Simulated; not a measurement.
A 3-atom cell of MgCl2 started from a crystallographic database, relaxed with r2SCAN+rVV10, was run under altered settings. All numbers are computed, without spin polarisation but where a row says otherwise.

```yaml
crystal:
  lattice:
    - [1.81239, 1.04639, 5.84560]
    - [-1.81239, 1.04639, 5.84560]
    - [0.00000, -2.09277, 5.84560]
  atoms:
    - { symbol: Mg, position: [0.00000, 0.00000, 0.00000] }
    - { symbol: Cl, position: [0.25536, 0.25536, 0.25536] }
    - { symbol: Cl, position: [0.74464, 0.74464, 0.74464] }
```

The base run's other keys:
```yaml
kpoints:
  mp_grid: { grid: [4, 4, 4] }
hamiltonian:
  xc: hse06
scf:
  occupations: { method: fixed }
  n_extra_bands: 4
```

It takes 13 iterations with 1285 plane waves at 420 eV and 13 k points, and leaves a mean stress of +0.86 GPa. The gap over this mesh is 6.970 eV.

Outcomes, with energy and stress as changes against the base:

| setting | outcome | ΔF (meV/atom) | Δ mean stress (GPa) | gap on the mesh (eV) | iterations |
| --- | --- | --- | --- | --- | --- |
| PBE hybrid, exx coeff 0.3, omega 0.2078 1/Å | converged | – | -0.2 | 7.255 | 13 |
| PBE hybrid, exx coeff 0.5, unscreened | converged | – | -1.1 | 9.897 | 17 |
| PBE hybrid, exx coeff 0.75, omega 0.5 1/Å | converged | – | -1.5 | 7.901 | 18 |

A dash marks a value that wasn't obtained or can't be compared. Stress is positive in compression.

- PBE hybrid, exx coeff 0.3, omega 0.2078 1/Å. That is 30 % exact exchange, screened with ω = 0.2078 1/Å, against HSE06's 25 % screened at 0.208 1/Å. The mean stress moves by -0.2 GPa and the gap on the mesh by +0.285 eV (to 7.255). Totals of different functionals aren't comparable.
- PBE hybrid, exx coeff 0.5, unscreened. That is 50 % exact exchange, at all ranges, against HSE06's 25 % screened at 0.208 1/Å. The mean stress moves by -1.1 GPa and the gap on the mesh by +2.927 eV (to 9.897). Totals of different functionals aren't comparable.
- PBE hybrid, exx coeff 0.75, omega 0.5 1/Å. That is 75 % exact exchange, screened with ω = 0.5 1/Å, against HSE06's 25 % screened at 0.208 1/Å. The mean stress moves by -1.5 GPa and the gap on the mesh by +0.931 eV (to 7.901). Totals of different functionals aren't comparable.

The stress of a hybrid is loosely converged in these runs.

The meshes of the hybrids are coarse, so their gaps aren't converged to the digits shown.

Cost: 4 timed runs behind this (inputs of 3 atoms) needed 76 to 92 s of wall time each, on 4 threads (processor not recorded). For example: HSE06 single point, 76 s. Launch command: `dft run input.yaml --threads 4 --pin off --max-ram 3686MiB --backend cpu --events-out ev --progress --plain --runs-dir out`. The program was a development build.
